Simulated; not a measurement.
# Is this ZnO₂ stable against decomposition?

The calculation used DFT PBE, scalar-relativistic, plane waves, PAW. All cells share a 420 eV cutoff and Γ-centred k meshes spaced at most about 0.3 Å⁻¹ (2π included). No spin polarisation.

Formation energies are uncorrected and refer to the elements' standard structures at the same level (O₂ as a molecule).

These are static total energies at zero pressure.

The competitors are the elements and 3 reference phases of this chemical system (from databases or known types: Zn5O12, ZnO, ZnO2), relaxed at the same level; other known phases may be missing.

The candidate was reached from: a cell proposed by chemical analogy.

```
CELL_PARAMETERS angstrom
4.94893 0.00000 0.00000
0.00000 4.94893 0.00000
0.00000 0.00000 4.94893
ATOMIC_POSITIONS crystal
Zn 0.00000 0.50000 0.50000
Zn 0.50000 0.50000 0.00000
Zn 0.50000 0.00000 0.50000
Zn 0.00000 0.00000 0.00000
O 0.41284 0.08717 0.91283
O 0.08717 0.91283 0.41284
O 0.91283 0.41284 0.08717
O 0.58717 0.58717 0.58717
O 0.41284 0.41284 0.41284
O 0.08717 0.58717 0.91283
O 0.91283 0.08717 0.58717
O 0.58717 0.91283 0.08717
```

The lowest competing mixture at this composition:

```csv
phase,space group,source,share of atoms,ΔE_f (eV/atom)
O₂ gas,-,element,0.3333,0.000
ZnO,P6_3mc (No. 186),Materials Project,0.6667,-1.424
```

Task: What are the hull's energy here, the candidate's formation energy and its margin?

Result: The hull lies at -0.949 eV/atom, the weighted sum of the last column. The candidate has -0.713 eV/atom, which is 0.24 eV/atom above it. The same end was reached from a Materials Project cell. A listed cell this far over the hull points to a high-pressure or hypothetical entry, or to an error of the functional. It has the pyrite type. It holds O–O pairs (shortest 1.49 Å, as in peroxide).
